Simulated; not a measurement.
# CuCl: how the settings move a relaxation

Aim: see which settings change the result for CuCl, by how much, and at what cost.

Method: reference: DFT, PBEsol, PAW with the program's default frozen-core files, scalar-relativistic; relaxation of cell and atoms.

### 1 The starting structure

Symmetry: P6_3mc, No. 186, hexagonal system. Conventional cell: a = 3.910 Å, b = 3.910 Å, c = 6.420 Å, α = 90.00°, β = 90.00°, γ = 120.00°. Cu (site symmetry 3m) is surrounded by 4 Cl at 2.38 to 2.47 Å. Cl (site symmetry 3m) has 4 Cu at 2.38 to 2.47 Å in its first shell of neighbours.

Structure file:

```cif
data_structure
_symmetry_space_group_name_H-M 'P 1'
_symmetry_Int_Tables_number 1
_cell_length_a 3.9100
_cell_length_b 3.9100
_cell_length_c 6.4200
_cell_angle_alpha 90.000
_cell_angle_beta 90.000
_cell_angle_gamma 120.000
_cell_volume 85.00
loop_
_atom_site_label
_atom_site_type_symbol
_atom_site_fract_x
_atom_site_fract_y
_atom_site_fract_z
_atom_site_occupancy
Cu1 Cu 0.33333 0.66667 0.00000 1
Cu2 Cu 0.66667 0.33333 0.50000 1
Cl1 Cl 0.33333 0.66667 0.38500 1
Cl2 Cl 0.66667 0.33333 0.88500 1
```

### 2 Baseline

input.yaml reads:

```yaml
crystal:
  lattice:
    - [3.91, 0.0, 0.0]
    - [-1.955, 3.3861593288, 0.0]
    - [0.0, 0.0, 6.42]
  atoms:
    - { symbol: Cu, position: [0.333333333333, 0.666666666667, 0.0] }
    - { symbol: Cu, position: [0.666666666667, 0.333333333333, 0.5] }
    - { symbol: Cl, position: [0.333333333333, 0.666666666667, 0.385] }
    - { symbol: Cl, position: [0.666666666667, 0.333333333333, 0.885] }
kpoints:
  mp_grid: { grid: [8, 8, 4] }
scf:
  occupations: { method: fermi_dirac, width: 0.05 }
hamiltonian:
  xc: pbesol
  pseudopotentials: { kind: paw }
relax:
  f_tol: 0.002
  max_steps: 80
  cell: {}
output:
  forces: true
  stress: true
  write_density: true
  write_potential: true
  elf: true
  volumetric_format: npy
```

The run is started by

```
dft run input.yaml --threads 1 --pin off --max-ram 3072MiB --backend cpu --events-out ev --progress --plain --runs-dir out
```

The main lines of its log:

```text
[...]
Basis set: ecut = 420 eV, 1689 PW (Γ), exchange–correlation on 54×54×90 points (8 copies of the dense FFT grid, shifted against one another)
[...]
k-points: 30 of 256 (time reversal used)
[...]
SCF iter   1: F=—  HF=-15300.401714 eV  |F-HF|=—  |Δ(HF+E_count)|=         —  Δρ=9.69e-3  dr2=5.42e-2  ethr=1.77e-3  ⟨swp⟩=6.3  Hψ=4110  notcnv=0
preconditioner: auto → Resta (q_TF=auto, 2.514 Å⁻¹)  ε∞=8.0  [insulator: Δε(μ)=0.231 eV  Ē_g=9.151 eV  σ=0.050 eV  W_gap=0.76  n_scr=22 (ndim 8)  ℏωp=24.2 eV  f_vac=0.165  D(μ)=0.06/eV (n_scr^D=0)  ε∞_Penn≈8.0]
SCF iter   2: F=—  HF=-15300.393724 eV  |F-HF|=—  |Δ(HF+E_count)|=   7.99e-3  Δρ=5.81e-3  dr2=2.02e-2  ethr=1.04e-4  ⟨swp⟩=2.9  Hψ=2084  notcnv=0  defer=56
[...]
relax step   1: F+E_penalty+E_count = -15300.38656948 eV  Δ(F+E_penalty+E_count) = +0.000e0 eV  max|allowed force component| = 2.495e-2 eV/Å  Δτ_max = 0.0000 Å  P = -5.908 GPa  Ω = 85.000 Å³  (8 SCF iters, dr2 threshold 1.00e-7 eV, accepted)
[...]
Basis set: ecut = 420 eV, 1545 PW (Γ), exchange–correlation on 54×54×90 points (8 copies of the dense FFT grid, shifted against one another)
[...]
relax step   2: F+E_penalty+E_count = -15300.54377248 eV  Δ(F+E_penalty+E_count) = -1.572e-1 eV  max|allowed force component| = 6.861e-2 eV/Å  Δτ_max = 0.0017 Å  P = -3.848 GPa  Ω = 79.993 Å³  energy of the carried Pulay correction = +1.468e-3 eV  (6 SCF iters
[...]
Basis set: ecut = 420 eV, 1387 PW (Γ), exchange–correlation on 54×54×90 points (8 copies of the dense FFT grid, shifted against one another)
[...]
relax step   3: F+E_penalty+E_count = -15300.61063667 eV  Δ(F+E_penalty+E_count) = -6.686e-2 eV  max|allowed force component| = 2.076e-2 eV/Å  Δτ_max = 0.0151 Å  P = +2.166 GPa  Ω = 71.767 Å³  energy of the carried Pulay correction = +4.084e-3 eV  (7 SCF iters
[...]
Basis set: ecut = 420 eV, 1449 PW (Γ), exchange–correlation on 54×54×90 points (8 copies of the dense FFT grid, shifted against one another)
[...]
relax step   4: F+E_penalty+E_count = -15300.63189617 eV  Δ(F+E_penalty+E_count) = -2.126e-2 eV  max|allowed force component| = 2.189e-3 eV/Å  Δτ_max = 0.0320 Å  P = -0.129 GPa  Ω = 74.158 Å³  energy of the carried Pulay correction = +3.295e-3 eV  (7 SCF iters
[...]
Basis set: ecut = 420 eV, 1425 PW (Γ), exchange–correlation on 54×54×90 points (8 copies of the dense FFT grid, shifted against one another)
[...]
relax step   5: F+E_penalty+E_count = -15300.63230597 eV  Δ(F+E_penalty+E_count) = -4.098e-4 eV  max|allowed force component| = 3.270e-3 eV/Å  Δτ_max = 0.0050 Å  P = -0.020 GPa  Ω = 73.999 Å³  energy of the carried Pulay correction = +3.347e-3 eV  (5 SCF iters
[...]
SCF iter   7: F=-15300.628386 eV  HF=-15300.628386 eV  |F-HF|=1.46e-11  |Δ(HF+E_count)|=  2.67e-10  Δρ=1.08e-7  dr2=8.51e-12  ethr=1.00e-12  ⟨swp⟩=5.9  Hψ=4228  notcnv=0
[...]
relax step   7: F+E_penalty+E_count = -15300.62838583 eV  Δ(F+E_penalty+E_count) = +3.947e-3 eV  max|allowed force component| = 5.724e-4 eV/Å  Δτ_max = 0.0000 Å  P = +0.007 GPa  Ω = 73.969 Å³  stress off target by 1.08e-2 GPa  SCF on the basis re-selected at t
[...]
SCF converged after 7 iterations
Free energy (F): -15300.628386 eV
[...]
E sigma→0 (E₀):  -15300.628369 eV
[...]
Fermi energy:    8.507274 eV
[...]
  P = ⅓ Tr σ = 0.0068 GPa (0.068 kbar)
[...]
--- Relaxed structure (6 steps of the walk, 6 accepted, 1 SCFs on fresh bases) ---
[...]
```

Wall time 43 s (1 thread of Arm Neoverse V2, shared host); peak memory 0.36 GiB.

### 3 Changed: mp_grid.grid [6, 6, 4], occupations.width 0.025

input.yaml, as its differences from that of step 2:

```diff
@@ -11,5 +11,5 @@
 kpoints:
-  mp_grid: { grid: [8, 8, 4] }
+  mp_grid: { grid: [6, 6, 4] }
 scf:
-  occupations: { method: fermi_dirac, width: 0.05 }
+  occupations: { method: fermi_dirac, width: 0.025 }
 hamiltonian:
@@ -24,5 +24 @@
   stress: true
-  write_density: true
-  write_potential: true
-  elf: true
-  volumetric_format: npy
```

The run is started by

```
dft run input.yaml --threads 1 --pin off --max-ram 3072MiB --backend cpu --events-out ev --progress --plain --runs-dir out
```

Standard output, cut to the lines that bear on the results:

```text
[...]
Pseudopotentials: kind: paw
Pseudopotential: Cu, paw, valence charge 19, recommended cutoff 420 eV (normal), Cu.paw
Pseudopotential: Cl, paw, valence charge 7, recommended cutoff 420 eV (normal), Cl.paw
Functional definition: PBEsol
[...]
Crystal: 4 atoms, lattice volume = 85.000 Å³
Basis set: ecut = 420 eV, 1689 PW (Γ), exchange–correlation on 54×54×90 points (8 copies of the dense FFT grid, shifted against one another)
Bands: 32, of which v1, the nominal top of the filled ones, is band 26 counted from 1 (25 counted from 0)
Symmetry: 12 space group operations
Space group: P63mc (ITA 186), of the structure as read, at distance tolerance 4.4e-5 Å
k-points: 21 of 144 (time reversal used)
[...]
SCF iter   1: F=—  HF=-15300.400150 eV  |F-HF|=—  |Δ(HF+E_count)|=         —  Δρ=9.49e-3  dr2=5.24e-2  ethr=1.77e-3  ⟨swp⟩=6.5  Hψ=2894  notcnv=0  defer=1
[...]
relax step   1: F+E_penalty+E_count = -15300.38550138 eV  Δ(F+E_penalty+E_count) = +0.000e0 eV  max|allowed force component| = 2.547e-2 eV/Å  Δτ_max = 0.0000 Å  P = -5.907 GPa  Ω = 85.000 Å³  (8 SCF iters, dr2 threshold 1.00e-7 eV, accepted)
[...]
relax step   6: F+E_penalty+E_count = -15300.63131682 eV  Δ(F+E_penalty+E_count) = -2.995e-5 eV  max|allowed force component| = 4.764e-4 eV/Å  Δτ_max = 0.0019 Å  P = -0.001 GPa  Ω = 73.972 Å³  energy of the carried Pulay correction = +3.360e-3 eV  (7 SCF iters, dr2 threshold 7.08e-10 eV, accepted)
[...]
SCF converged after 7 iterations
Free energy (F): -15300.627380 eV
[...]
E sigma→0 (E₀):  -15300.627380 eV
Entropy (-TS):   -0.000000 eV (-0.000 meV/atom)
Fermi energy:    8.476372 eV
[...]
--- Forces (eV/Å), atoms counted from 1 ---
  atom   1  Cu    -0.00000000    -0.00000000     0.00060140
  atom   2  Cu    -0.00000000     0.00000000     0.00060140
  atom   3  Cl    -0.00000000     0.00000000    -0.00060153
  atom   4  Cl    -0.00000000    -0.00000000    -0.00060153
[...]
--- Stress (GPa, compression-positive) ---
        0.004244       0.000000       0.000000
        0.000000       0.004244       0.000000
        0.000000       0.000000       0.011178
  P = ⅓ Tr σ = 0.0066 GPa (0.066 kbar)
--- Relaxed structure (6 steps of the walk, 6 accepted, 1 SCFs on fresh bases) ---
  F+E_penalty+E_count = -15300.62737969 eV   max|allowed force component| = 6.015e-4 eV/Å   (the final SCF, on the basis selected at the relaxed cell)
  cell:  # Å, volume = 73.9717 Å³
    - [3.7169612567332777, -3.333161792126478e-33, 3.4253701897917416e-33]
    - [-1.8584806283666389, 3.2189828732135517, -5.411992083623948e-18]
    - [4.87436310383459e-33, -1.026088432442232e-17, 6.182427777092033]
  atoms:
    - { symbol: Cu, position: [0.33333333333333337, 0.6666666666666667, 0.008692715509918987] }
    - { symbol: Cu, position: [0.6666666666666667, 0.33333333333333337, 0.508692715509919] }
    - { symbol: Cl, position: [0.33333333333333337, 0.6666666666666667, 0.37630728449008105] }
    - { symbol: Cl, position: [0.6666666666666667, 0.33333333333333337, 0.8763072844900811] }
```

It took 28 s on 1 thread of Arm Neoverse V2, shared host; peak memory 0.33 GiB.

Changing the k-point mesh and smearing leaves the energy as it was (+0.2 meV/atom).

### 4 The same system, input altered

input.yaml, as its differences from that of step 2:

```diff
@@ -11,7 +11,7 @@
 kpoints:
-  mp_grid: { grid: [8, 8, 4] }
+  mp_grid: { grid: [6, 6, 4] }
 scf:
-  occupations: { method: fermi_dirac, width: 0.05 }
+  occupations: { method: fixed }
 hamiltonian:
-  xc: pbesol
+  xc: revpbe
   pseudopotentials: { kind: paw }
@@ -28 +28,3 @@
   volumetric_format: npy
+basis:
+  ecutrho_ratio: 12
```

The run is started by

```
dft run input.yaml --threads 1 --pin off --max-ram 3072MiB --backend cpu --events-out ev --progress --plain --runs-dir out
```

Standard output, cut to the lines that bear on the results:

```text
[...]
[... 3 set-up lines as earlier in the session ...]
Functional definition: revPBE
[...]
Crystal: 4 atoms, lattice volume = 85.000 Å³
Basis set: ecut = 420 eV, 1689 PW (Γ), exchange–correlation on 96×96×150 points (8 copies of the dense FFT grid, shifted against one another)
Bands: 32, of which v1, the nominal top of the filled ones, is band 26 counted from 1 (25 counted from 0)
[... 2 set-up lines as earlier in the session ...]
k-points: 21 of 144 (time reversal used)
[...]
SCF iter   1: F=—  HF=-15423.622750 eV  |F-HF|=—  |Δ(HF+E_count)|=         —  Δρ=6.82e-3  dr2=2.34e-2  ethr=1.77e-3  ⟨swp⟩=5.1  Hψ=2453  notcnv=0  defer=83
[...]
        0.000000       0.016855       0.000000
       -0.000000      -0.000000      -0.003981
  P = ⅓ Tr σ = 0.0099 GPa (0.099 kbar)
--- Band table (eV; the first three rows and the last of 21) ---
[...]
--- Relaxed structure (6 steps of the walk, 6 accepted, 1 SCFs on fresh bases) ---
  F+E_penalty+E_count = -15423.62660669 eV   max|allowed force component| = 7.319e-4 eV/Å   (the final SCF, on the basis selected at the relaxed cell)
  cell:  # Å, volume = 83.6790 Å³
    - [3.883132316270114, 3.653728202444524e-33, -1.484327082243088e-33]
    - [-1.941566158135057, 3.3628912321462283, -5.478439654930681e-19]
    - [-2.437181551917295e-33, -1.0386865817425766e-18, 6.407981282920583]
  atoms:
    - { symbol: Cu, position: [0.3333333333333333, 0.6666666666666666, 0.007571422676787693] }
    - { symbol: Cu, position: [0.6666666666666667, 0.3333333333333333, 0.5075714226767877] }
    - { symbol: Cl, position: [0.3333333333333333, 0.6666666666666666, 0.3774285773232124] }
    - { symbol: Cl, position: [0.6666666666666667, 0.3333333333333333, 0.8774285773232123] }
```

It took 34 s on 1 thread of Arm Neoverse V2, shared host; peak memory 0.47 GiB.

### 5 Checking the result

The run converged and reported no error. Convergence says nothing about whether the input makes sense.

Fixed occupations are right only where a gap separates filled from empty bands at every k-point. This system has one (0.59 eV on the mesh), so they are sound here.

The occupations need no remedy; a run with other occupations serves as a check.

After a change of functional the difference of the totals has no physical meaning; the final volume goes from 73.97 to 83.68 Å³. The k-point mesh, smearing and numerical grids changed too.

### 6 Side by side

| run | ending | energy change | pressure (GPa) | gap (eV) | force (eV/Å) | cycles | time |
| --- | --- | --- | --- | --- | --- | --- | --- |
| reference | converged | 0 | 0.0 | 0.60 | 0.00 | 47 | 43 s |
| 1: mp_grid.grid [6, 6, 4], occupations.width 0.025 | converged | +0.2 meV/atom (σ→0) | 0.0 | 0.60 | 0.00 | 47 | 28 s |
| 2: mp_grid.grid [6, 6, 4], occupations.method fixed, xc revpbe, ecutrho_ratio 12 | converged | not comparable | 0.0 | 0.59 | 0.00 | 46 | 34 s |

Times don't compare one to one where runs were asked for different outputs or read a saved state (see the inputs); cycles may leave out searches for a lower state.

«mp_grid.grid [6, 6, 4], occupations.width 0.025» moves the energy by +0.2 meV/atom.

These are semilocal Kohn-Sham gaps, which aren't the measured quantity. Such gaps usually fall short of the measured ones.
